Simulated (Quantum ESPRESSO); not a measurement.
The system is TiNi.

```xyz
2
Lattice="2.9881 0.0000 0.0000 0.0000 2.9881 0.0000 0.0000 0.0000 2.9881" Properties=species:S:1:pos:R:3 pbc="T T T"
Ni    0.0000    0.0000    0.0000
Ti    1.4940    1.4940    1.4940
```

The cell comes from a database or a generator and needn't be the stable form of this composition.

```yaml
Program: Quantum ESPRESSO 7.5
Task: relaxation of cell and atoms
Functional: PBEsol
Dispersion: rVV10
Potentials_or_basis: GBRV 1.5 PBEsol
Cutoff: 612 eV
Density_cutoff: 4898 eV
k_mesh: 9 × 9 × 9
Occupations: fermi-dirac, width 0.05 eV
Spin: collinear spin, ferromagnetic start
Starting_moments: "[1.0, 1.0] μB"
```

At the start: pressure -6.9 GPa; volume 13.34 Å³/atom.

Question: How do energy, volume and symmetry change on relaxing?

Answer: Over 3 steps the energy falls by 11.0 meV/atom and the volume is 12.80 Å³/atom (-4.0 %); space group Pm-3m (No. 221, to 0.05 Å); moment 0.00 μB per cell.

Step by step:
| step | energy change (eV) | largest force (eV/Å) | pressure (GPa) | volume (Å³) |
| --- | --- | --- | --- | --- |
| 1 | 0.0000 | 0.0000 | -6.85 | 26.68 |
| 2 | -0.0116 | 0.0000 | -4.86 | 26.35 |
| 3 | -0.0221 | 0.0000 | 0.19 | 25.61 |

Final structure:
```
Ni Ti
1.0
     2.94760    0.00000    0.00000
     0.00000    2.94760    0.00000
     0.00000    0.00000    2.94760
Ni Ti
1 1
Cartesian
  0.0000 0.0000 0.0000
  1.4738 1.4738 1.4738
```

Caveat: rVV10's parameter b was fitted to another functional; pairwise dispersion overbinds metals, which lowers pressure and volume.

Timing: the Quantum ESPRESSO run behind this (2 atoms in its input) took 3 min of wall time on 2 MPI ranks of Intel Xeon at 2.5 GHz (Skylake/Cascade Lake). The host was shared with other jobs, which can slow a run.
